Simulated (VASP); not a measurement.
Input of a VASP 6.6.1 run:

INCAR

```
PREC = Accurate
ENCUT = 520
EDIFF = 1E-7
ISMEAR = -1
SIGMA = 0.05
LREAL = False
LASPH = True
NELM = 80
ALGO = Normal
ISIF = 2
LWAVE = False
LCHARG = False
GGA = PE
NBANDS = 20
```

File KPOINTS:

```
Automatic mesh
0
Gamma
  8 8 4
```

File POSCAR:

```
SnSeS
1.0
    3.7602027100      0.0000000000      0.0000000000
   -1.8801013550      3.2564310702      0.0000000000
    0.0000000000      0.0000000000      6.3640250100
Sn Se S
1 1 1
Direct
    0.3333333333      0.6666666667      0.0076460600
    0.0000000000      0.0000000000      0.7577104000
    0.6666666667      0.3333333333      0.2346445400
```

Potentials or basis: VASP PAW PBE potentials, release 64 (Sn_d, Se, S).

Run with:

```console
$ cat potpaw_PBE.64/Sn_d/POTCAR potpaw_PBE.64/Se/POTCAR potpaw_PBE.64/S/POTCAR > POTCAR
$ mpirun -np 1 vasp_std > vasp.out
```

Question: Predict the pressure.

Answer: 2.0 GPa.

Question: Predict the band gap on the k mesh.

Answer: 0.99 eV, indirect (least direct gap 1.41 eV).

Question: What does it give for the largest force?

Answer: 0.274 eV/Å.

Forces on the atoms (eV/Å):
```
Sn   0.000  0.000  0.044
Se   0.000  0.000 -0.274
S    0.000  0.000  0.230
```

Caveat: spin-orbit coupling is left out, which moves the levels of the heavy elements; this functional lacks dispersion, which binds the layers, so the pressure and a relaxed spacing across them are unreliable. A k mesh can miss the band edges.

Run time: the PBE single point behind this (3 atoms in its input) needed 40 s (wall time) on one MPI rank of Intel Xeon Platinum 8559C (Emerald Rapids). The host was shared with other jobs, which can slow a run.
